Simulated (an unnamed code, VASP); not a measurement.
## Cross-check of SiC (Moissanite 3C) between VASP and the unnamed code

Wanted: the spread between two codes on one cell, functional and k mesh.

Method: plane waves, with VASP 6.6.1 beside it; G0W0 gap at PBE and single point at PBE-EpsX, in the unnamed code.

### 1. The structure

The structure is cubic, space group F-43m (No. 216). The conventional cell has a = 4.358 Å, b = 4.358 Å, c = 4.358 Å, α = 90.00°, β = 90.00°, γ = 90.00°. Nearest to Si lie 4 C at 1.89 Å. Nearest to C lie 4 Si at 1.89 Å. Farther neighbours are not listed.

Structure file:

```xyz
2
Lattice="0.0000 2.1790 2.1790 2.1790 0.0000 2.1790 2.1790 2.1790 0.0000" Properties=species:S:1:pos:R:3 pbc="T T T"
Si    0.0000    0.0000    0.0000
C     3.2685    3.2685    3.2685
```

### 2. VASP: G0W0 gap, PBE

Quasiparticle shifts depend on high empty states and on the cores, so they are the hardest test of two PAW sets.

Lines of VASP's logs that name or quote its potential files are left out.

INCAR reads:

```
SYSTEM = SiC
PREC = Accurate
ENCUT = 440
ISMEAR = 0
SIGMA = 0.01
LREAL = .FALSE.
GGA = PE
NBANDS = 64
ALGO = EVGW0
NELMGW = 1
ENCUTGW = 120
NOMEGA = 64
PRECFOCK = Fast
NBANDSGW = 16
LWAVE = .FALSE.
LCHARG = .FALSE.
```

POSCAR reads:

```
SiC
1.0
    0.0000000000      2.1790000000      2.1790000000
    2.1790000000      0.0000000000      2.1790000000
    2.1790000000      2.1790000000      0.0000000000
Si C
1 1
Direct
    0.0000000000      0.0000000000      0.0000000000
    0.7500000000      0.7500000000      0.7500000000
```

KPOINTS reads:

```
Automatic mesh
0
Gamma
6 6 6
0 0 0
```

PAW data sets: Si_GW and C_GW (PBE family, release 64).

Started as:

```sh
mpirun -np 8 vasp_std
```

Numbers of over 12 decimals in the logs are rounded to 6 here.

What it wrote:

```text
[banner, memory and clock lines left out]
running    8 mpi-ranks, on    1 nodes
 distrk:  each k-point on    8 cores,    1 groups
 distr:  one band on    1 cores,    8 groups

 POSCAR found type information on POSCAR SiC
 POSCAR found :  2 types and       2 ions
|                                                                             |
|           W    W    AA    RRRRR   N    N  II  N    N   GGGG   !!!           |
|           W    W   A  A   R    R  NN   N  II  NN   N  G    G  !!!           |
|           W    W  A    A  R    R  N N  N  II  N N  N  G       !!!           |
|           W WW W  AAAAAA  RRRRR   N  N N  II  N  N N  G  GGG   !            |
|           WW  WW  A    A  R   R   N   NN  II  N   NN  G    G                |
|           W    W  A    A  R    R  N    N  II  N    N   GGGG   !!!           |
|                                                                             |
|     For optimal performance we recommend to set                             |
|       NCORE = 2 up to number-of-cores-per-socket                            |
|     NCORE specifies how many cores store one orbital (NPAR=cpu/NCORE).      |
|     This setting can greatly improve the performance of VASP for DFT.       |
|     The default, NCORE=1 might be grossly inefficient on modern             |
|     multi-core architectures or massively parallel machines. Do your        |
|     Unfortunately you need to use the default for GW and RPA                |
|     calculations (for HF NCORE is supported but not extensively tested      |
|     yet).                                                                   |
|                                                                             |

|                                                                             |
|           W    W    AA    RRRRR   N    N  II  N    N   GGGG   !!!           |
|           W    W   A  A   R    R  NN   N  II  NN   N  G    G  !!!           |
|           W    W  A    A  R    R  N N  N  II  N N  N  G       !!!           |
|           W WW W  AAAAAA  RRRRR   N  N N  II  N  N N  G  GGG   !            |
|           WW  WW  A    A  R   R   N   NN  II  N   NN  G    G                |
|           W    W  A    A  R    R  N    N  II  N    N   GGGG   !!!           |
|                                                                             |
|     The default for ENCUTGWSOFT is different in this version of VASP.       |
|     please manually set ENCUTGWSOFT =120 in the INCAR file.                 |
|                                                                             |

 LDA part: xc-table for (Slater+PW92), standard interpolation
 found WAVECAR, reading the header
 POSCAR, INCAR and KPOINTS ok, starting setup
 FFT: planning ... GRIDC
 FFT: planning ... GRID_SOFT
 FFT: planning ... GRID
 reading WAVECAR
 the WAVECAR file was read successfully
 initial charge from wavefunction

 The Fermi energy was updated, please check that it is located mid-gap
 values below the HOMO (VB) or above the LUMO (CB) will cause erroneous energies
 E-fermi :   8.4549

 calculate exact exchange contribution
 the WAVEDER file was read successfully
energies w=
    0.000    0.000    0.608    0.000    1.214    0.000    1.818    0.000
    2.417    0.000    3.012    0.000    3.600    0.000    4.182    0.000
    4.757    0.000    5.323    0.000    5.882    0.000    6.433    0.000
    6.977    0.000    7.513    0.000    8.043    0.000    8.566    0.000
    9.084    0.000    9.597    0.000   10.107    0.000   10.613    0.000
   11.118    0.000   11.622    0.000   12.126    0.000   12.632    0.000
   13.140    0.000   13.652    0.000   14.170    0.000   14.695    0.000
   15.228    0.000   15.772    0.000   16.327    0.000   16.898    0.000
   17.484    0.000   18.089    0.000   18.717    0.000   19.369    0.000
   20.049    0.000   20.762    0.000   21.512    0.000   22.304    0.000
   23.145    0.000   24.040    0.000   24.999    0.000   26.031    0.000
   27.148    0.000   28.363    0.000   29.694    0.000   31.161    0.000
   32.789    0.000   34.610    0.000   36.664    0.000   39.003    0.000
   41.692    0.000   44.822    0.000   48.512    0.000   52.930    0.000
   58.316    0.000   65.027    0.000   73.613    0.000   84.980    0.000
  100.719    0.000  123.914    0.000  161.425    0.000  232.230    0.000
 responsefunction array rank=      72
 LDA part: xc-table for (Slater+PW92), standard interpolation

 allocating   8 responsefunctions rank=    72
 shmem allocating  64 responsefunctions rank=    72
 response function shared by NCSHMEM nodes    1
 Doing            8  frequencies on each core in blocks of           64
NQ=   1    0.0000    0.0000    0.0000,
|.........|.........|.........|.........|.........|.........|.........|.........
 performed        136000 updates of chi_q(r,r)
 total number of BLAS operations          3.80 Gflops
NQ=   2    0.1667    0.0000    0.0000,
|.........|.........|.........|.........|.........|.........|.........|.........
 performed        411000 updates of chi_q(r,r)
 total number of BLAS operations         12.28 Gflops
NQ=   3    0.3333    0.0000    0.0000,
|.........|.........|.........|.........|.........|.........|.........|.........
 performed        686000 updates of chi_q(r,r)
 total number of BLAS operations         21.31 Gflops
NQ=   4    0.5000    0.0000    0.0000,
|.........|.........|.........|.........|.........|.........|.........|.........
 performed        912000 updates of chi_q(r,r)
 total number of BLAS operations         30.19 Gflops
NQ=   5    0.1667    0.1667    0.0000,
|.........|.........|.........|.........|.........|.........|.........|.........
 performed       1187000 updates of chi_q(r,r)
 total number of BLAS operations         38.13 Gflops
NQ=   6    0.3333    0.1667    0.0000,
|.........|.........|.........|.........|.........|.........|.........|.........
 performed       1638000 updates of chi_q(r,r)
 total number of BLAS operations         52.48 Gflops
NQ=   7    0.5000    0.1667    0.0000,
|.........|.........|.........|.........|.........|.........|.........|.........
 performed       2089000 updates of chi_q(r,r)
 total number of BLAS operations         65.93 Gflops
NQ=   8   -0.3333    0.1667    0.0000,
|.........|.........|.........|.........|.........|.........|.........|.........
 performed       2540000 updates of chi_q(r,r)
 total number of BLAS operations         79.38 Gflops
NQ=   9   -0.1667    0.1667    0.0000,
|.........|.........|.........|.........|.........|.........|.........|.........
 performed       2926000 updates of chi_q(r,r)
 total number of BLAS operations         90.88 Gflops
NQ=  10    0.3333    0.3333    0.0000,
|.........|.........|.........|.........|.........|.........|.........|.........
 performed       3201000 updates of chi_q(r,r)
 total number of BLAS operations         98.82 Gflops
NQ=  11    0.5000    0.3333    0.0000,
|.........|.........|.........|.........|.........|.........|.........|.........
 performed       3652000 updates of chi_q(r,r)
 total number of BLAS operations        112.27 Gflops
NQ=  12   -0.3333    0.3333    0.0000,
|.........|.........|.........|.........|.........|.........|.........|.........
 performed       4038000 updates of chi_q(r,r)
 total number of BLAS operations        124.54 Gflops
NQ=  13    0.5000    0.5000    0.0000,
|.........|.........|.........|.........|.........|.........|.........|.........
 performed       4235000 updates of chi_q(r,r)
 total number of BLAS operations        131.02 Gflops
NQ=  14    0.5000    0.3333    0.1667,
|.........|.........|.........|.........|.........|.........|.........|.........
 performed       4748000 updates of chi_q(r,r)
 total number of BLAS operations        146.81 Gflops
NQ=  15   -0.3333    0.3333    0.1667,
|.........|.........|.........|.........|.........|.........|.........|.........
 performed       5228000 updates of chi_q(r,r)
 total number of BLAS operations        161.58 Gflops
NQ=  16   -0.3333    0.5000    0.1667,
|.........|.........|.........|.........|.........|.........|.........|.........
 performed       5616000 updates of chi_q(r,r)
 total number of BLAS operations        173.53 Gflops
 resolving degeneracies of screened two electron integrals

 calculate QP shifts <psi_nk| G(iteration)W_0 |psi_nk>: iteration 1
 entering main loop
```

Parts of OUTCAR (step 2):

```text
ion  position               nearest neighbor table
   1  0.000  0.000  0.000-   2 1.89   2 1.89   2 1.89   2 1.89
   2  0.750  0.750  0.750-   1 1.89   1 1.89   1 1.89   1 1.89

  LATTYP: Found a face centered cubic cell.
 ALAT       =     4.3580000000

 Subroutine GETGRP returns: Found 24 space group operations
 (whereof 24 operations were pure point group operations)

The static configuration has the point symmetry T_d .

 Found     16 irreducible k-points:

   k-points           NKPTS =     16   k-points in BZ     NKDIM =    216   number of bands    NBANDS=     64

   dimension x,y,z NGX =    24 NGY =   24 NGZ =   24
   dimension x,y,z NGXF=    48 NGYF=   48 NGZF=   48

   ENCUT  =  440.0 eV  32.34 Ry    5.69 a.u.   5.27  5.27  5.27*2*pi/ulx,y,z

   NELECT =       8.0000    total number of electrons

  energy-cutoff  :      440.00
  volume of cell :       20.69
      direct lattice vectors                 reciprocal lattice vectors
     0.000000000  2.179000000  2.179000000    -0.229463056  0.229463056  0.229463056
     2.179000000  0.000000000  2.179000000     0.229463056 -0.229463056  0.229463056
     2.179000000  2.179000000  0.000000000     0.229463056  0.229463056 -0.229463056

 k-points in reciprocal lattice and weights: Automatic mesh
   0.00000000  0.00000000  0.00000000       0.005
   0.16666667  0.00000000  0.00000000       0.037
   0.33333333  0.00000000  0.00000000       0.037
   0.50000000  0.00000000  0.00000000       0.019
   0.16666667  0.16666667  0.00000000       0.028
   0.33333333  0.16666667  0.00000000       0.111
   0.50000000  0.16666667  0.00000000       0.111
  -0.33333333  0.16666667  0.00000000       0.111
  -0.16666667  0.16666667  0.00000000       0.056
[...]
-0.33333333  0.33333333  0.16666667       0.111
  -0.33333333  0.50000000  0.16666667       0.056

 E-fermi :   8.4549

 QP shifts <psi_nk| G(iteration)W_0 |psi_nk>: iteration 1
 for sc-GW calculations column KS-energies equals QP-energies in previous step
 and V_xc(KS)=  KS-energies - (<T + V_ion + V_H > + <T+V_H+V_ion>^1  + <V_x>^1)
 k-point   1 :       0.0000    0.0000    0.0000
  band No.  KS-energies  QP-energies   sigma(KS)   V_xc(KS)     V^pw_x(r,r')   Z            occupation Imag(sigma)
      1      -7.6332      -8.5929     -14.0731     -12.7369     -21.6946       0.7182       2.0000       1.3509
      2       7.7821       7.3325     -15.3775     -14.8072     -17.4280       0.7884       2.0000       0.0484
      3       7.7821       7.3325     -15.3775     -14.8072     -17.4280       0.7884       2.0000       0.0484
      4       7.7821       7.3325     -15.3775     -14.8072     -17.4280       0.7884       2.0000       0.0484
      5      14.0031      14.6344     -12.3707     -13.1804      -7.3947       0.7795       0.0000      -0.0879
      6      15.0768      15.7149     -10.7357     -11.5406      -5.7574       0.7928       0.0000      -0.0857
      7      15.0768      15.7149     -10.7357     -11.5406      -5.7574       0.7928       0.0000      -0.0857
      8      15.0768      15.7149     -10.7357     -11.5406      -5.7574       0.7928       0.0000      -0.0857
    ...

 k-point   2 :       0.1667    0.0000    0.0000
  band No.  KS-energies  QP-energies   sigma(KS)   V_xc(KS)     V^pw_x(r,r')   Z            occupation Imag(sigma)
      1      -7.0942      -8.0403     -14.1250     -12.8136     -21.5907       0.7215       2.0000       1.2659
      2       5.4040       4.7635     -14.7062     -13.8775     -17.3397       0.7729       2.0000       0.0653
      3       7.4498       6.9677     -15.2498     -14.6385     -17.3635       0.7887       2.0000       0.0492
      4       7.4498       6.9677     -15.2498     -14.6385     -17.3635       0.7887       2.0000       0.0492
      5      14.1122      14.7156     -11.4670     -12.2309      -6.5889       0.7900       0.0000      -0.0833
      6      15.5951      16.2581     -10.8331     -11.6745      -5.6876       0.7879       0.0000      -0.0961
      7      15.5951      16.2581     -10.8331     -11.6745      -5.6876       0.7879       0.0000      -0.0961
      8      16.1248      16.8866     -12.1114     -13.0966      -6.7668       0.7733       0.0000      -0.1174
    ...

 k-point   3 :       0.3333    0.0000    0.0000
  band No.  KS-energies  QP-energies   sigma(KS)   V_xc(KS)     V^pw_x(r,r')   Z            occupation Imag(sigma)
      1      -5.5678      -6.4674     -14.3481     -13.1152     -21.3955       0.7296       2.0000       1.0448
      2       1.5981       0.7971     -14.0006     -12.9191     -17.9684       0.7407       2.0000       0.1865
      3       6.9355       6.4048     -15.1433     -14.4673     -17.3975       0.7849       2.0000       0.0518
      4       6.9355       6.4048     -15.1433     -14.4673     -17.3975       0.7849       2.0000       0.0518
      5      13.4538      14.0451     -11.4039     -12.1465      -6.7076       0.7962       0.0000      -0.0750
      6      15.4139      16.0279     -10.5201     -11.2949      -5.4190       0.7924       0.0000      -0.0956
      7      15.4139      16.0279     -10.5201     -11.2949      -5.4190       0.7924       0.0000      -0.0956
      8      17.6934      18.3934     -11.7354     -12.6579      -5.6982       0.7588       0.0000      -0.1982
    ...

 k-point   4 :       0.5000    0.0000    0.0000
  band No.  KS-energies  QP-energies   sigma(KS)   V_xc(KS)     V^pw_x(r,r')   Z            occupation Imag(sigma)
      1      -4.0672      -4.8973     -14.9267     -13.7894     -21.6904       0.7299       2.0000       0.8609
      2      -0.7646      -1.6430     -13.2440     -12.0504     -17.9036       0.7358       2.0000       0.3508
      3       6.7261       6.1766     -15.1265     -14.4254     -17.4461       0.7838       2.0000       0.0530
      4       6.7261       6.1766     -15.1265     -14.4254     -17.4461       0.7838       2.0000       0.0530
      5      13.2009      13.7932     -11.4648     -12.2078      -6.8305       0.7971       0.0000      -0.0724
      6      14.9976      15.5779     -10.3558     -11.0849      -5.3641       0.7959       0.0000      -0.0894
      7      14.9976      15.5779     -10.3558     -11.0849      -5.3641       0.7959       0.0000      -0.0894
      8      17.8292      18.4001     -11.0693     -11.8231      -4.9350       0.7573       0.0000      -0.2145
    ...

[... 4 further parts left out ...]
```

(Continued in part 2 of 2.)

[Lines on the potential files, build, host, timing and source positions are cut from VASP's logs without a mark.]

[Logs are printed without paths, hosts, clocks, repeated set-up lines and the standing remarks that a program may print on its own settings, such as how far it seeks lower states.]

[Hosts, paths, dates, database ids (printed as entryN), source tags and the programs' standing remarks are cut or masked in the printed files.]
